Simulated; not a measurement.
# CaS (Oldhamite): the effect of functional

Crystal: CaS (Oldhamite).

```
CELL_PARAMETERS angstrom
0.00000 2.78496 2.78496
2.78496 0.00000 2.78496
2.78496 2.78496 0.00000
ATOMIC_POSITIONS crystal
Ca 0.00000 0.00000 0.00000
S 0.50000 0.50000 0.50000
```

The cell isn't the ideal one: volume scaled by 0.94.

Alike in all runs:

| Item | Value |
| --- | --- |
| Program | unnamed code |
| Task | single point |
| Potentials or basis | built-in PAW |
| k mesh | 8 × 8 × 8 |
| Occupations | fermi-dirac, width 0.05 eV |
| Spin | no spin polarisation |

| functional | cutoff | gap on the mesh (eV) | pressure (GPa) |
| --- | --- | --- | --- |
| LDA | 420 eV (not typed: the program's choice for these potentials) | 1.98 | -0.2 |
| PBEsol | 420 eV (not typed: the program's choice for these potentials) | ? | ? |
| r2SCAN | 500 eV (not typed: the program's choice for these potentials) | 2.63 | 4.7 |

Problem. What does the run with functional PBEsol give?

Solution. gap on the mesh 2.07 eV; pressure 2.2 GPa.

Caveats: the PAW data sets come from PBE, with cores solved anew for the run's functional, which leaves a small shift of forces and pressure.

A k mesh can miss the band edges.

Wall times with 2 atoms in the input: LDA single point, 0.59 s; PBEsol single point, 0.63 s; r2SCAN single point, 1.4 s. They ran on 2 threads of Arm Neoverse V2. This isn't a like-for-like benchmark. The hosts were shared, and the program was a development build.
